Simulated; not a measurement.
Crystal: Bi2Pd (Urvantsevite).

```
CELL_PARAMETERS angstrom
-1.68100 1.68100 6.49150
1.68100 -1.68100 6.49150
1.68100 1.68100 -6.49150
ATOMIC_POSITIONS crystal
Bi 0.63700 0.63700 0.00000
Bi 0.36300 0.36300 0.00000
Pd 0.00000 0.00000 0.00000
```

Base run:

* Program: an electronic-structure code
* Functional: PBEsol
* Potentials or basis: built-in PAW
* Cutoff: 420 eV (not typed: the program's choice for these potentials)
* k mesh: 11 × 11 × 11
* Occupations: fermi-dirac, width 0.05 eV
* Spin: no spin polarisation

Its results: band gap on the k mesh none (metal or under the smearing width); pressure -1.3 GPa; largest force 0.115 eV/Å.

**Question.** The run is repeated on the same cell with these changes: functional from PBEsol to RPBE. What comes out?

**Answer.** Band gap on the k mesh none (metal or under the smearing width); pressure 5.2 GPa; largest force 0.213 eV/Å.

RPBE binds less tightly than PBEsol, so the same cell stands under more pressure.

Caveats: spin-orbit coupling is left out, which moves the levels of the heavy elements; the PAW data sets come from PBE, with cores solved anew for the run's functional, which leaves a small shift of forces and pressure.

Wall times with 3 atoms in the input: RPBE band structure, 9.8 s; PBEsol band structure, 10 s. They ran on 2 threads of Arm Neoverse V2. This isn't a like-for-like benchmark. The hosts were shared, so the times are rough. The program was a development build.
